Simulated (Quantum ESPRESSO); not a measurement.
The system is NbAgO3.

```
Ag Nb O
1.0
     4.02399    0.00000    0.00000
     0.00000    4.02399    0.00000
     0.00000    0.00000    4.02399
Ag Nb O
1 1 3
Cartesian
  2.0120 2.0120 2.0120
  0.0000 0.0000 0.0000
  0.0000 0.0000 2.0120
  0.0000 2.0120 0.0000
  2.0120 0.0000 0.0000
```

The cell comes from a database or a generator and needn't be the stable form of this composition.

Base run:

* Program: Quantum ESPRESSO 7.5
* Functional: PBEsol
* Potentials or basis: PseudoDojo 0.4.1 SR PBEsol standard
* Cutoff: 1143 eV
* Density cutoff: 4572 eV
* k mesh: 6 × 6 × 6
* Occupations: fermi-dirac, width 0.05 eV
* Spin: no spin polarisation

Its results: band gap on the k mesh 1.33 eV, indirect (least direct gap 1.53 eV); pressure -10.5 GPa.

The run is repeated on the same cell with these changes: k mesh from 6 × 6 × 6 to 2 × 2 × 2. What comes out?

Band gap on the k mesh 1.00 eV, indirect (least direct gap 1.26 eV); pressure -9.0 GPa.

Caveats: some runs use coarse meshes; the cell is more than 3 GPa from zero pressure, which shifts response properties; on a mesh that holds Γ this program's dielectric tensor can be off by some percent beyond the error of the mesh (some runs).

A k mesh can miss the band edges.

Time and hardware: of two timed runs behind this (inputs of 5 atoms), the shorter took 3.4 min of wall time and the longer 22 min, on one thread of Intel Xeon Platinum 8259CL (Skylake/Cascade Lake). The hosts were shared with other jobs, which can slow a run.
